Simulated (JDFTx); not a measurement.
The system is PtS.

```
Pt S
1.0
     3.49446    0.00000    0.00000
     0.00000    3.49446    0.00000
     0.00000    0.00000    6.11629
Pt S
2 2
Direct
  0.00000 0.50000 0.00000
  0.50000 0.00000 0.50000
  0.00000 0.00000 0.25000
  0.00000 0.00000 0.75000
```

The cell comes from a database or a generator and needn't be the stable form of this composition.

- Program: JDFTx 1.7.0 (patched build)
- Task: single point
- Functional: PBEsol
- Potentials or basis: PseudoDojo-SR-PBEsol-0.4.1-standard with smoothed tails
- Cutoff: 1143 eV
- Density cutoff: 9143 eV
- k mesh: 8 × 8 × 5
- Occupations: fermi-dirac, width 0.05 eV
- Spin: no spin polarisation

On this cell: pressure -3.2 GPa; largest force under 0.003 eV/Å; band gap on the k mesh 0.42 eV, direct.

The same run follows on a disturbed copy (atoms moved at random, drawn with an rms of 0.05 Å):

```
Pt S
1.0
     3.49446    0.00000    0.00000
     0.00000    3.49446    0.00000
     0.00000    0.00000    6.11629
Pt S
2 2
Cartesian
  0.1123 1.7994 0.0213
  1.7274 0.0286 3.0617
  0.0041 -0.0568 1.5447
  -0.0660 -0.0155 4.6004
```

Question: What changes?

Answer: The energy moves by +50.5 meV/atom; pressure -2.6 GPa; largest force 2.081 eV/Å; band gap on the k mesh 0.40 eV, direct.

Forces on the atoms (eV/Å):
```
Pt  -1.032 -1.788 -0.262
Pt  -0.566 -0.692  0.161
S    0.399  1.490  0.092
S    1.199  0.990  0.010
```

Stress tensor (GPa, compression positive):
```
-2.69 -0.44  2.17
-0.44 -2.08  1.40
 2.17  1.40 -3.16
```

Caveats: the empty levels aren't tightly converged; spin-orbit coupling is left out, which moves the levels of the heavy elements; an odd mesh through Γ misses points on the zone boundary, where band edges often lie.

Timing: of two timed runs behind this (PBEsol single point; inputs of 4 atoms), the shorter took 7 min of wall time and the longer 16 min, on one thread of Intel Xeon 6975P-C (Granite Rapids) or Intel Xeon Platinum 8488C (Sapphire Rapids). Launch command: `jdftx -c 1 -i PtS.in -o PtS.out`. The hosts were shared, so the times are rough.
